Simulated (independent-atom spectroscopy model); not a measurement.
**Ion backscattering of YZnAsO**

Material: YZnAsO, density 5.751 g/cm³ (from a DFT-relaxed cell). Calculated for a thin film: kinematic factor at the mean atomic weight, Rutherford cross section in the laboratory frame with L'Ecuyer screening, area = atoms × cross section. Energy loss, isotope splitting and nuclear resonances are left out, resolution is ideal, and atoms about as light as the ion give no peak.

Conditions: 0.3 MeV ¹H ions, scattering angle 160°.

| energy (keV) | assignment | relative intensity | kinematic factor | cross section (b/sr) |
| --- | --- | --- | --- | --- |
| 234.9 | O | 4.3 | 0.7830 | 0.970 |
| 282.6 | Zn | 59.5 | 0.9420 | 13.6 |
| 284.8 | As | 71.9 | 0.9492 | 16.4 |
| 287.1 | Y | 100.0 | 0.9570 | 22.8 |

Problem. How do the shares of the listed intensity compare with the atomic fractions?

Solution. Y: 42.4 % of the intensity, 25.0 % of the atoms; As: 30.5 % of the intensity, 25.0 % of the atoms; Zn: 25.3 % of the intensity, 25.0 % of the atoms; O: 1.8 % of the intensity, 25.0 % of the atoms. The Rutherford cross section grows roughly as Z².
